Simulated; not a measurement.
## PbI2 under changes of volume

One of the cells (41.788 Å³/atom); the others are scaled copies at fixed shape and fractional positions:

```
Pb I
1.0
     4.55500    0.00000    0.00000
    -2.27750    3.94475    0.00000
     0.00000    0.00000    6.97700
Pb I
1 2
Direct
  0.00000 0.00000 0.00000
  0.66667 0.33333 0.73500
  0.33333 0.66667 0.26500
```

| Quantity | Value |
| --- | --- |
| Program | unnamed code |
| Functional | PBEsol |
| Potentials or basis | built-in PAW |
| Cutoff | 420 eV (not typed: the program's choice for these potentials) |
| k mesh | 7 × 7 × 4 |
| Occupations | fermi-dirac, width 0.05 eV |
| Spin | no spin polarisation |

| volume (Å³/atom) | energy over the lowest point (meV/atom) | pressure (GPa) | gap on the mesh (eV) | largest force (eV/Å) |
| --- | --- | --- | --- | --- |
| 39.281 | ? | ? | ? | ? |
| 40.117 | 6.76 | 1.3 | 2.07 | 0.224 |
| 40.953 | 1.77 | 0.6 | 2.10 | 0.112 |
| 41.788 | 0.00 | 0.1 | 2.12 | 0.008 |
| 42.624 | 1.11 | -0.5 | 2.14 | 0.088 |
| 43.460 | 4.77 | -0.9 | 2.15 | 0.176 |
| 44.296 | 10.73 | -1.3 | 2.17 | 0.259 |

Q: What does the run at 39.281 Å³/atom give?

A: Energy over the lowest point 15.35 meV/atom; pressure 2.0 GPa; gap on the mesh 2.04 eV; largest force 0.345 eV/Å.

Worked out: A Birch-Murnaghan fit of order 3 (a polynomial in V^(-2/3)) to the other rows has its minimum at 41.87 Å³/atom with B0 = V·E''(V) = 27 GPa and B' = 4.7 at fixed shape and positions, which overstates the stiffness. It gives 15.36 meV/atom at 39.281 Å³/atom, against the run's 15.35, and -dE/dV = 2.0 GPa, against 2.0. A straight line through the other rows of the gap, of slope 0.968 eV per unit of ln V (its deformation potential), extrapolates to 2.06 eV, against the run's 2.04.

Energies are extrapolated to zero smearing.

Caveats: odd divisions of the mesh miss points on the zone boundary, where band edges often lie, so the gap on the mesh can be too wide; spin-orbit coupling is left out, which as a rule narrows the gap of such compounds by several tenths of an eV; this functional lacks dispersion, which binds the layers, so the pressure and a relaxed spacing across them are unreliable; the PAW data sets come from PBE, with cores solved anew for the run's functional, which leaves a small shift of forces and pressure.

A mesh can miss the band edges.

Time and hardware: 7 timed runs behind this (PBEsol single point; inputs of 3 atoms) took 5 to 7.2 s of wall time each (median 5.2 s), on one thread of Intel Xeon at 2.3 GHz. Launch command: `dft run input.yaml --threads 1 --pin off --max-ram 3584MiB --backend cpu --events-out ev --progress --plain --runs-dir out`. The hosts were shared, so the times are rough. The program was a development build.
